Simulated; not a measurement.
## Defects and dopants in GdMnSi

Calculated with a plane-wave PAW code (scalar-relativistic, PAW set soft_2), not measured. The host crystal, relaxed (Kohn–Sham gap 0.00 eV):

```xyz
6
Lattice="3.9030 0.0000 0.0000 0.0000 3.9030 0.0000 0.0000 0.0000 7.0446" Properties=species:S:1:pos:R:3 pbc="T T T"
Gd    1.9515    0.0000    4.7010
Gd    0.0000    1.9515    2.3436
Mn    0.0000    0.0000    0.0000
Mn    1.9515    1.9515    0.0000
Si    1.9515    0.0000    1.3958
Si    0.0000    1.9515    5.6488
```

Atoms are relaxed in small periodic supercells at the host's cell. Formation energies are those of the neutral defect, with atoms from and to the elements' standard states and no corrections; they are left out where an element with a U changes, an open 4f shell is known to end too high at times, atoms moved far or the cell holds a carrier in a band. Distances are those to the atoms of the nearest element, out to 1.25 times the shortest (mean and range); atoms of other elements can lie among them. They are left out where the atom moved off its site or the cell is too small to hold the shell. Moments under 0.05 μB aren't shown.

```csv
defect,method,host atoms,formation energy (eV),"nearest element, host → defect (Å)",notes
Si interstitial,PBEsol,24,–,4 Gd: 2.28 → 2.61 (2.59 to 2.63),b c d
Na on a Mn site,PBEsol,24,2.79,4 Si: 2.40 → 2.59,a
Al on a Mn site,PBEsol,24,?,?,c
```

Notes: a, atoms kept the symmetry of the start, so a distorted state could lie lower; b, most atoms moved far, the host may distort by itself; c, one start alone; d, one start site alone, and another structure may lie lower.

Task: Fill in the withheld row.

Result: formation energy (eV): -0.13; nearest element, host → defect (Å): 4 Si: 2.40 → 2.52.

Caveats: Gd without a U keeps its half-filled shell, but its 4f levels lie too near the Fermi level; open f or d shells may hold a state above the lowest; small cells.

Replacing Mn costs far less with Al than with Na: -0.13 against 2.79 eV. Both dopants push the neighbouring Si outwards, Na more (2.59 Å) than Al (2.52 Å), as their sizes would suggest, but size is probably the smaller part of the energy difference. Al brings s and p valence electrons that can form polar covalent bonds with Si and partly make up for the lost Mn d–Si p bonding. Na has a single, diffuse s electron and offers little beyond charge transfer.

The slightly negative value for Al means that exchange with the elemental metals is close to thermoneutral. Its sign is not firm, because the energy of Mn magnetism, in both the compound and the element, enters the balance directly. The interstitial Si remains close to Gd even after relaxation, which suggests a crowded site, though its energetic cost is unknown. Nor does the result for Al establish solubility, since competing aluminides would bind Al more strongly than the elemental metal does.

Wall times, where recorded: PBEsol single point (3 runs, 24 atoms), 24 to 29 s each; PBEsol cell relaxation (6 runs, 6 atoms), 35 to 43 s each; PBEsol relaxation (3 runs, 24 to 25 atoms), 3.8 to 31 min each. They ran on 8 threads of various Arm Neoverse and Intel Xeon processors. Launch command: `dft run input.yaml --threads 8 --pin off --max-ram 14336MiB --backend cpu --events-out ev --progress --plain --runs-dir out`. This isn't a like-for-like benchmark. The machines were shared, and the program was a development build.
